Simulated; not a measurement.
Method: DFT PBE, scalar-relativistic, plane waves, PAW. All cells share a 420 eV cutoff and Γ-centred k meshes spaced at most 0.3 Å⁻¹ (0.19 for metals, 2π included).

Temperature and zero-point effects are left out. Larger cells and other orderings weren't all tried, so the list isn't exhaustive. No run is spin-polarised.

4 distinct structures were compared, and only named types are asked about.

**Question.** Which is lower for K2Se, the cuprite or the fluorite structure, and by how much?

**Answer.** The fluorite structure, by 311 meV/atom. It takes 38.7 Å³/atom against 60.6.

Timing: 8 of the runs behind this (PBE cell relaxation) needed 3.3 s to 7.3 min of wall time each (median 15 s), on 1 to 4 threads of Arm Neoverse V2 or Intel Xeon Platinum 8259CL (Skylake/Cascade Lake), where recorded. Some shared hosts; development build.
